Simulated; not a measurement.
The cell is COD entry 1527358, as deposited and not checked against the literature; nothing was relaxed.

An input for SrSi2: DFT, PBE, all-electron LAPW, scalar-relativistic.

Command: `dft run input.yaml --threads 2 --pin off --max-ram 6144MiB --backend cpu --events-out ev --progress --plain --runs-dir out` The run took 110 s on 2 threads of Arm Neoverse V2, on a shared host.

```yaml
crystal:
  lattice:
    - [-2.219, 2.219, 6.915]
    - [2.219, -2.219, 6.915]
    - [2.219, 2.219, -6.915]
  atoms:
    - { symbol: Sr, position: [0.0, 0.0, 0.0] }
    - { symbol: Sr, position: [0.75, 0.25, 0.5] }
    - { symbol: Si, position: [0.414, 0.414, 0.0] }
    - { symbol: Si, position: [0.164, 0.664, 0.5] }
    - { symbol: Si, position: [0.336, 0.836, 0.5] }
    - { symbol: Si, position: [0.586, 0.586, 0.0] }
kpoints:
  mp_grid: { grid: [11, 11, 11] }
  band_path:
    path:
      - [0.0, 0.0, 0.0]
      - [0.0, 0.0, 0.5]
      - [0.25, 0.25, 0.25]
      - [0.0, 0.5, 0.0]
      - [0.0, 0.0, 0.0]
      - [0.5, 0.5, -0.5]
      - [0.2757436572, 0.7242563428, -0.2757436572]
      - [-0.2757436572, 0.2757436572, 0.2757436572]
      - [0.0, 0.0, 0.0]
    npoints: 14
scf:
  occupations: { method: fermi_dirac, width: 0.08 }
hamiltonian:
  xc: pbe
  pseudopotentials: { kind: all_electron, lapw: { basis_error: 0.001 } }
output:
  forces: true
  stress: true
  eigenvalues: true
  populations: true
  dos: { projected: true, de: 0.2, e_range: [-14, 8] }
```

Set-up and iterations as logged by the program (the results part is left out, to be predicted):

```
Sr: projections on atomic orbitals take those of the free atom 1s2 2s2 2p6 3s2 3p6 3d10 4s2 4p6 5s2, of charge +0.00 (hamiltonian.pseudopotentials.projection_atoms)
Si: projections on atomic orbitals take those of the free atom 1s2 2s2 2p6 3s2 3p2, of charge +0.00 (hamiltonian.pseudopotentials.projection_atoms)
LAPW: plane waves up to 7.454 Å⁻¹, error target 1.0e-3 eV per atom; small_component_spin mean_spin; Si in spheres of 1.189 Å, 12 of its electrons in bands, Dirac shells []; Sr in spheres of 1.338 Å, 28 of its electrons in bands, Dirac shells []
Engine: dft
Pseudopotentials: kind: all_electron
Pseudopotential: Sr, LAPW, valence charge 28, Koelling and Harmon's equation, gaussian nucleus
Pseudopotential: Si, LAPW, valence charge 12, Koelling and Harmon's equation, gaussian nucleus
Functional definition: PBE
  parameter kappa = 0.804
  parameter beta = 0.06672455060314922
  exchange = pbe_x(kappa = kappa, mu = beta*pi^2/3)
  correlation = pbe_c(beta = beta)
Crystal: 6 atoms, lattice volume = 136.197 Å³
Basis set: ecut = 211.7062277487519 eV, 965 PW (Γ), FFT grids on a1+a3, a2+a3, a3, exchange–correlation at level 2
Bands: 63, of which v1, the nominal top of the filled ones, is band 52 counted from 1 (51 counted from 0)
Symmetry: 16 space group operations
Space group: I41/amd (ITA 141), of the structure as read, at distance tolerance 5.1e-5 Å
k-points: 126 of 1331
Non-local potential: Sr, projectors of the file, none
Non-local potential: Si, projectors of the file, none
Initial density: superposition of atomic densities (chi_scale 0.1, normalization cell, long waves kept (reshape's long-wave potential 0.00 eV rms))
Initial wavefunctions: plane waves of lowest kinetic energy (no species holds an atomic orbital)
Functional: x = pbe(κ = 0.804, μ = 0.2195149727645171), c = pbe(β = 0.06672455060314922)
iter 1 solved again at ethr=5.93e-4 eV; its pass at ethr=1.00e-1 eV (dr2=6.17e-1 eV) is discarded
SCF iter   1: F=—  HF=-204609.594328 eV  |F-HF|=—  |Δ(HF+E_count)|=         —  Δρ=1.80e-2  dr2=6.21e-1  ethr=5.93e-4  ⟨swp⟩=2.6  Hψ=50790  notcnv=0
SCF iter   2: F=—  HF=-204609.562900 eV  |F-HF|=—  |Δ(HF+E_count)|=   3.14e-2  Δρ=1.27e-2  dr2=3.86e-1  ethr=5.93e-4  ⟨swp⟩=2.0  Hψ=22008  notcnv=0
iter 3 solved again at ethr=2.22e-5 eV; its pass at ethr=3.71e-4 eV (dr2=2.31e-2 eV) is discarded
SCF iter   3: F=—  HF=-204609.496411 eV  |F-HF|=—  |Δ(HF+E_count)|=   6.65e-2  Δρ=2.44e-3  dr2=2.29e-2  ethr=2.22e-5  ⟨swp⟩=2.0  Hψ=39540  notcnv=0
SCF iter   4: F=—  HF=-204609.490427 eV  |F-HF|=—  |Δ(HF+E_count)|=         —  Δρ=9.75e-4  dr2=2.02e-3  ethr=2.20e-5  ⟨swp⟩=2.8  Hψ=22312  notcnv=0
the basis was enlarged: its passes take 426.5 KiB over the memory plan, 2 of 2 planned eigensolver slots
SCF iter   5: F=—  HF=-204609.490321 eV  |F-HF|=—  |Δ(HF+E_count)|=   1.06e-4  Δρ=3.68e-4  dr2=3.65e-4  ethr=1.94e-6  ⟨swp⟩=2.0  Hψ=22003  notcnv=0
SCF iter   6: F=—  HF=-204609.490056 eV  |F-HF|=—  |Δ(HF+E_count)|=   2.65e-4  Δρ=2.05e-4  dr2=8.33e-5  ethr=3.51e-7  ⟨swp⟩=2.1  Hψ=22011  notcnv=0
SCF iter   7: F=—  HF=-204609.490064 eV  |F-HF|=—  |Δ(HF+E_count)|=   8.16e-6  Δρ=6.05e-5  dr2=1.09e-5  ethr=8.01e-8  ⟨swp⟩=2.0  Hψ=22005  notcnv=0
SCF iter   8: F=—  HF=-204609.490059 eV  |F-HF|=—  |Δ(HF+E_count)|=   4.57e-6  Δρ=2.35e-5  dr2=9.55e-7  ethr=1.05e-8  ⟨swp⟩=3.0  Hψ=22617  notcnv=0
SCF iter   9: F=-204609.490060 eV  HF=-204609.490060 eV  |F-HF|=2.04e-9  |Δ(HF+E_count)|=   3.59e-7  Δρ=4.41e-6  dr2=4.37e-8  ethr=9.18e-10  ⟨swp⟩=3.0  Hψ=22833  notcnv=0
```

Q: What pressure will this run report?

A: 0.47 GPa (positive in compression).

Q: How large will the largest force be?

A: 0.369 eV/Å.

Q: Is there a band gap?

A: none: bands cross the Fermi level, a metal.
